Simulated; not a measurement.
A run of the program is set up as follows.

The input input.yaml:

```yaml
crystal:
  lattice:
    - [0.0, 3.251, 3.251]
    - [3.251, 0.0, 3.251]
    - [3.251, 3.251, 0.0]
  atoms:
    - { symbol: Au, position: [0.0, 0.0, 0.0] }
    - { symbol: In, position: [0.75, 0.75, 0.75] }
    - { symbol: In, position: [0.25, 0.25, 0.25] }
hamiltonian:
  xc: rpbe
  pseudopotentials: { kind: paw }
kpoints:
  mp_grid: { grid: [7, 7, 7] }
  band_path:
    path:
      - [[0.0, 0.0, 0.0], [0.5, 0.0, 0.5], [0.5, 0.25, 0.75], [0.375, 0.375, 0.75], [0.0, 0.0, 0.0], [0.5, 0.5, 0.5], [0.625, 0.25, 0.625], [0.5, 0.25, 0.75], [0.5, 0.5, 0.5], [0.375, 0.375, 0.75]]
      - [[0.625, 0.25, 0.625], [0.5, 0.0, 0.5]]
    npoints: 14
scf:
  occupations: { method: fermi_dirac, width: 0.05 }
  n_extra_bands: 7
output:
  forces: true
  stress: true
  eigenvalues: true
  fatbands: false
```

Potentials or basis: built-in PAW.

Run with:

```sh
$ dft run input.yaml --threads 2 --pin off --max-ram 5632MiB --backend cpu --events-out ev --progress --plain --runs-dir out
```

(1) Predict the pressure.

(2) What does it give for the band gap on the k mesh?

## Answers

(1) 8.3 GPa.

(2) none (metal or under the smearing width).

Caveat: spin-orbit coupling is left out, which moves the levels of the heavy elements; the PAW data sets come from PBE, with cores solved anew for the run's functional, which leaves a small shift of forces and pressure.

Timing: a run of the RPBE band structure behind this (3 atoms in its input) took 2.7 s of wall time on 2 threads of Intel Xeon 6975P-C (Granite Rapids), with a peak memory of 0.46 GiB. The host was shared with other jobs. The program was a development build.
